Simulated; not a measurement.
**LuCuTe2 (P-3m1): zero-pressure volume and bulk modulus with RPBE**

One table from this session's results is given with a row withheld; the runs are named, their logs left out.

Method: DFT RPBE, scalar-relativistic, plane waves, PAW.

## The system as given

It takes space group P-3m1 (No. 164, trigonal). The conventional cell has a = 4.218 Å, b = 4.218 Å, c = 6.638 Å, α = 90.00°, β = 90.00°, γ = 120.00°. Cu (site symmetry -3m) is surrounded by 6 Te at 2.87 Å. Around Lu (site symmetry -3m) lie 6 Te at 3.03 Å and 2 Cu at 3.32 Å. Te (site symmetry 3m) has 3 Cu at 2.87 Å and 3 Lu at 3.03 Å as nearest neighbours.

Coordinates:

```
Cu Lu Te
1.0
     4.21776    0.00000    0.00000
    -2.10888    3.65269    0.00000
     0.00000    0.00000    6.63799
Cu Lu Te
1 1 2
Direct
  0.00000 0.00000 0.50000
  0.00000 0.00000 0.00000
  0.33333 0.66667 0.27260
  0.66667 0.33333 0.72740
```

This cell comes from an earlier session at PBE: 25.566 Å³/atom at -0.17 GPa, on a 6×6×4 mesh, gap on the mesh 0.34 eV.

The first run:

input.yaml reads:

```yaml
crystal:
  lattice:
    - [4.2177597338, 0.0, 0.0]
    - [-2.1088798669, 3.6526870765, 0.0]
    - [0.0, 0.0, 6.6379891826]
  atoms:
    - { symbol: Cu, position: [0.0, 0.0, 0.5] }
    - { symbol: Lu, position: [0.0, 0.0, 0.0] }
    - { symbol: Te, position: [0.3333333333, 0.6666666667, 0.2725999692] }
    - { symbol: Te, position: [0.6666666667, 0.3333333333, 0.7274000308] }
basis:
  ecutwfc: 420
  ecutrho_ratio: 4
kpoints:
  mp_grid: { grid: [6, 6, 4] }
hamiltonian:
  xc: rpbe
scf:
  occupations: { method: gaussian, width: 0.05 }
output:
  forces: true
  stress: true
  eigenvalues: true
relax:
  f_tol: 0.02
  max_steps: 40
  cell: { stress_tol: 0.2, fix: [volume] }
```

On the command line:

```
dft run input.yaml --threads 4 --pin off --max-ram 6144MiB --backend cpu --events-out ev --progress --plain --runs-dir out
```

Steps of the session up to this table: At the given cell; Stepping to 25.897 Å³/atom; Stepping to 26.511 Å³/atom; Volume × 0.98 of the new zero; Volume × 1.02 of the new zero; Volume × 0.96 of the new zero; Volume × 1.04 of the new zero.

One table of the session follows, with a row left open; its other results are not shown here.

It belongs to the step «Energy and pressure against volume». 

```
volume (Å³/atom)  energy (meV/atom)  pressure (GPa)
          25.450               7.03            2.20
          25.981                  ?               ?
          26.511               0.00            0.01
          27.041               1.50           -0.90
          27.571               5.86           -1.72
```

Estimate the missing values for volume (Å³/atom) = 25.981.

Worked estimate for «energy (meV/atom)». A straight line through the neighbours (25.450, 7.03) and (26.511, 0.00) gives 7.03 + (0.00 − 7.03) × (25.981 − 25.450) / (26.511 − 25.450) = 3.51; a parabola fitted to 3 rows on both sides gives 1.84.

The run gave: energy (meV/atom): 1.71; pressure (GPa): 1.04. In «energy (meV/atom)» the line misses by +1.80 and the parabola by +0.13.

Wall-clock times with 4 atoms in the input, where recorded: PBE fixed-volume relaxation, 11 s; RPBE fixed-volume relaxation (7 runs), 5.9 to 12 s each. They ran on 4 threads of Arm Neoverse V1. The times give a sense of scale, and aren't a controlled comparison. The hosts were shared, and the program was a development build.
